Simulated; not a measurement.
**Na$_{2}$Te (Fm-3m) under several functionals**

Plane-wave DFT with scalar-relativistic PAW potentials. The same structure was relaxed (cell and atoms, symmetry kept) in separate runs at each level. No spin polarisation.

**Question.** How do the levels PBE, PBEsol, r2SCAN compare?

**Answer.**
```csv
level,cutoff (eV),k mesh,V (Å³/atom),a (Å),gap (eV),B0 (GPa)
PBEsol,420,6×6×6,31.698,7.246,2.02,–
r2SCAN,500,6×6×6,32.133,7.279,2.67,21
PBE,420,6×6×6,32.842,7.332,2.03,19
```

The usual order of volumes, PBEsol < PBE, holds here (31.698, 32.842 Å³/atom). As a rule PBEsol, built on the gradient expansion of slowly varying densities, lies between LDA and PBE; PBE's stronger gradient term for exchange weakens bonds. r2SCAN lies 2.2 % under PBE in volume. B0 goes from 20.7 to 19.1 GPa as the volume grows by 2.2 %; on one curve with B' = 4.3 the volume alone, B ∝ V^(−B'), would give 18.8 GPa, and the rest of the difference is the functional's own stiffness. Each gap belongs to its own cell, so it mixes the functional's effect with that of the volume; gaps are the least found on the k mesh or on a band path.

Spin-orbit coupling is left out, which matters for the bands of heavy elements.

Timing: 17 of the runs behind this (inputs of 3 atoms) took 1.5 to 21 s of wall time each (median 5.3 s), on one thread of Arm Neoverse V1 or Arm Neoverse V2. Of these: PBE single point (7 runs), 1.5 to 2.1 s each; r2SCAN cell relaxation, 21 s. This isn't a like-for-like benchmark. The hosts were shared, so the times are rough. The program was a development build.
